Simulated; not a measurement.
AgBiSe2

```
Ag Bi Se
1.0
     2.08586    1.20427    6.58492
    -2.08586    1.20427    6.58492
     0.00000   -2.40854    6.58492
Ag Bi Se
1 1 2
Direct
  0.00000 0.00000 0.00000
  0.50000 0.50000 0.50000
  0.25379 0.25379 0.25379
  0.74621 0.74621 0.74621
```

Atoms are numbered in the order listed.

The conventional cell has a = 4.172 Å, b = 4.172 Å, c = 19.755 Å, α = 90.00°, β = 90.00°, γ = 120.00°. Ag (atom 1) has 6 Se at 2.88 Å as nearest neighbours. Around Bi (atom 2) lie 6 Se at 2.96 Å. Around Se (atom 3) lie 3 Ag at 2.88 Å and 3 Bi at 2.96 Å.

The cell is the one relaxed in the Materials Project (mp-27916), not relaxed further here; entries there can be hypothetical.

No spin–orbit coupling, which matters for the heavy atoms here.

Levels of theory: DFT, LDA, all-electron LAPW, scalar-relativistic; DFT, LDA, PAW with the program's default frozen-core files, scalar-relativistic.

For LAPW: a Γ-centred 9×9×9 k mesh, Fermi–Dirac smearing of 0.02 eV, basis error target 0.5 meV/atom, no spin polarisation. PAW takes a cutoff of 420 eV at this cell (files made with PBE, cores remade for this functional). The runs share mesh, smearing and spin set-up. Values come from LAPW unless marked.

| Quantity | Value |
| --- | --- |
| Pressure at this cell | -42.8 kbar |
| Largest force | 0.240 eV/Å on Se3 |
| Löwdin charges (with 0.18 e of the cell spilling out of the atomic basis, so their sizes and signs hang on that basis) | Ag1 0.50, Bi2 0.59, Se3 -0.46 e |
| Stress xx, yy, zz (compression positive) | -4.31, -4.31, -4.20 GPa |
| Volume per atom | 167.4 bohr³ |

Question: Smallest direct gap on the path: what does the calculation give?

Answer: 0.80 eV.

Question: Predict this quantity. Band gap.

Answer: 0.06 eV, indirect from the line Γ–S0 (0.344, -0.344, 0) to T (0.5, 0.5, 0.5) (so small a gap may close at points that the mesh and path miss).

Question: Give the computed value. Bader charges (from the PAW run).

Answer: Ag1 +0.27, Bi2 +0.96, Se3 -0.62 e.

Of two timed runs behind this (inputs of 4 atoms), the shorter needed 56 s of wall time and the longer 3.6 min, on one thread (processor not recorded). Launch command: `dft run input.yaml --threads 1 --pin off --max-ram 3072MiB --backend cpu --events-out ev --progress --plain --runs-dir out`. The program was a development build.
